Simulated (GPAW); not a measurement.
Crystal: SiO2.

```
Si O
1.0
     3.97557    2.29530    2.61654
    -3.97557    2.29530    2.61654
     0.00000   -4.59060    2.61654
Si O
3 6
Direct
  0.28433 0.50000 0.71567
  0.50000 0.71567 0.28433
  0.71567 0.28433 0.50000
  0.33352 0.66648 0.00000
  0.66648 0.00000 0.33352
  0.00000 0.33352 0.66648
  0.69051 0.50000 0.30949
  0.50000 0.30949 0.69051
  0.30949 0.69051 0.50000
```

The cell comes from a database or a generator and needn't be the stable form of this composition.

- Program: GPAW 26.7.0
- Task: relaxation of cell and atoms
- Functional: PBE
- Dispersion: D3(BJ)
- Potentials or basis: GPAW PAW data sets (gpaw-data 1.2.1)
- Cutoff: 800 eV
- Basis: pw
- k mesh: 3 × 3 × 3
- Occupations: fermi-dirac, width 0.05 eV
- Spin: no spin polarisation

At the start: pressure 5.7 GPa; volume 15.92 Å³/atom.

**Question.** How do energy, volume and symmetry change on relaxing?

**Answer.** Over 11 steps the energy falls by 11.9 meV/atom and the volume is 16.26 Å³/atom (+2.2 %); space group R32 (No. 155, to 0.05 Å).

The path:
```
step  energy change (eV)  largest force (eV/Å)  pressure (GPa)  volume (Å³)
   1              0.0000                0.7245            5.68       143.26
   2             -0.0432                0.4981            4.46       143.64
   3             -0.0938                0.1211            1.26       144.75
   4             -0.0963                0.1404            0.98       144.92
   5             -0.1033                0.0982            0.19       145.56
   6             -0.1045                0.0434            0.15       145.71
   7             -0.1049                0.0448            0.22       145.76
   8             -0.1052                0.0404            0.26       145.81
   9             -0.1060                0.0647            0.27       145.97
  10             -0.1068                0.0582            0.18       146.19
  11             -0.1072                0.0251            0.04       146.35
```

Final structure:
```
Si O
1.0
     3.99549    2.30680    2.64639
    -3.99549    2.30680    2.64639
     0.00000   -4.61360    2.64639
Si O
3 6
Direct
  0.28391 0.50000 0.71609
  0.50000 0.71609 0.28391
  0.71609 0.28391 0.50000
  0.32965 0.67035 0.00000
  0.67035 0.00000 0.32965
  0.00000 0.32965 0.67035
  0.69349 0.50000 0.30651
  0.50000 0.30651 0.69349
  0.30651 0.69349 0.50000
```

Caveat: the k mesh is coarse; the real-space grid changes only in steps as the cell moves.

Cost: the PBE+D3(BJ) cell relaxation behind this (9 atoms in its input) took 5.4 min on one thread of Arm Neoverse V2. The host was shared with other jobs.
